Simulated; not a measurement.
# Calculated electric field gradients for BaBiO3

The cell is a COD entry, its atoms then relaxed with PBE in this cell.

```cif
data_BaBiO3
_symmetry_space_group_name_H-M 'C2/m'
_symmetry_Int_Tables_number 12
_cell_length_a 10.6206
_cell_length_b 6.1322
_cell_length_c 6.1851
_cell_angle_alpha 90.000
_cell_angle_beta 125.388
_cell_angle_gamma 90.000
loop_
_atom_site_label
_atom_site_type_symbol
_atom_site_symmetry_multiplicity
_atom_site_Wyckoff_symbol
_atom_site_fract_x
_atom_site_fract_y
_atom_site_fract_z
Ba Ba 4 i 0.2493 0.0000 0.7411
Bi3 Bi 2 a 0.0000 0.0000 0.0000
Bi4 Bi 2 d 0.5000 0.0000 0.5000
O5 O 4 i 0.2593 0.0000 0.1786
O7 O 8 j 0.4550 0.7564 0.6949
```

One atom of each set is listed; the run and its k-mesh use a cell of 10 atoms with edges of 6.13, 6.13, 6.19 Å.

Method: Kohn–Sham DFT, PBE, plane waves and PAW, scalar-relativistic, 420 eV cutoff, Γ-centred 9×9×9 k-points, Fermi–Dirac smearing 0.05 eV.

V_zz is the principal component of the electric field gradient with the largest magnitude, η = (V_xx − V_yy)/V_zz and C_Q = eQV_zz/h. ν_Q = 3|C_Q|/[2I(2I − 1)].

135Ba: I = 3/2, Q = 153.0 mb; 209Bi: I = 9/2, Q = -516.0 mb; O-17: I = 5/2, Q = -25.58 mb. Q values from Pyykkö, Mol. Phys. 116, 1328 (2018).

```
site  atoms                                                first shell  C_Q (MHz)     η  ν_Q (MHz)
  Ba      2                     5 O at 2.65–2.79 Å; also 2 O at 3.12 Å      -27.3  0.63       13.7
 Bi3      1                                         6 O at 2.28–2.30 Å       23.3  0.26      0.969
 Bi4      1                                         6 O at 2.14–2.15 Å       20.2  0.03      0.840
  O5      2   2 Bi at 2.15–2.30 Å, 1 Ba at 2.65 Å; also 2 Ba at 3.12 Å      -6.71  0.05       1.01
  O7      4  2 Bi at 2.14–2.28 Å, angle 160°; also 2 Ba at 2.77–2.79 Å      -6.65  0.02      0.998
```

At Ba V_zz points along its shortest bond, to O (within 1°). At O5 V_zz points along its shortest bond, to Bi (within 8°). At O7 V_zz points along the line of its two bonds (within 6°).

At this cell the principal stresses reach 5 GPa in size with PBE, which can matter for small gradients. Spin–orbit coupling is left out, which by the program's warning shifts gradients at and beside heavy atoms such as Bi by some per cent, and by up to a factor of two. With a gap of 0.18 eV under a smearing of 0.05 eV the band edges are partly filled, so small gradients can hang on the smearing and the k-mesh.

Run time: the run behind this (10 atoms in its input) needed 51 s of wall time on 4 threads of AMD EPYC 9R45 (Zen 5), with a peak memory of 1.8 GiB. Command: `dft run input.yaml --threads 4 --pin off --max-ram 8192MiB --backend cpu --events-out ev --progress --plain --runs-dir out`. The host was shared, so the time is rough. The program was a development build.
